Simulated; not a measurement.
**Spin–orbit splittings in YZn**

```yaml
crystal:
  lattice:
    - [3.56237, 0.00000, 0.00000]
    - [0.00000, 3.56237, 0.00000]
    - [0.00000, 0.00000, 3.56237]
  atoms:
    - { symbol: Y, position: [0.00000, 0.00000, 0.00000] }
    - { symbol: Zn, position: [0.50000, 0.50000, 0.50000] }
```

Atoms are numbered in the order listed.

The cell is the one relaxed in the Materials Project (mp-2516), not relaxed further here; entries there can be hypothetical.

Spin polarisation is left out, and whether a magnetic state lies lower isn't shown here.

Levels of theory: DFT, PBEsol, all-electron LAPW, scalar-relativistic; DFT, PBEsol, all-electron LAPW, Dirac equation with spin-orbit coupling.

The runs use a Γ-centred 10×10×10 k mesh, Fermi–Dirac smearing of 0.05 eV, basis error target 0.5 meV/atom, no spin polarisation.

Levels between -6 and 3 eV, each run counted from its own valence-band top where it has a gap, else its Fermi level. Scalar levels are listed once for both spins; with the coupling every spinor state is counted. Levels near the edges of the range can cross them.

Task: At X (0.000, 0.500, 0.000) the scalar-relativistic levels are -4.07, -3.38, 0.40, 1.42 (×2). What are they with spin–orbit coupling?

Result: -4.07 (×2), -3.38 (×2), 0.40 (×2), 1.39 (×2), 1.45 (×2).

Task: At M (0.500, 0.500, 0.000) the scalar-relativistic levels are -3.96, -0.16 (×2), 0.17, 2.82 (×2). What are they with spin–orbit coupling?

Result: -3.95 (×2), -0.21 (×2), -0.12 (×2), 0.17 (×2), 2.80 (×2), 2.83 (×2).

Of two timed runs behind this (inputs of 2 atoms), the shorter needed 42 s of wall time and the longer 2.1 min, on one thread of Arm Neoverse N1 (where recorded). Launch command: `dft run input.yaml --threads 1 --pin off --max-ram 2048MiB --backend cpu --events-out ev --progress --plain --runs-dir out`. Some hosts were shared, and the program was a development build.
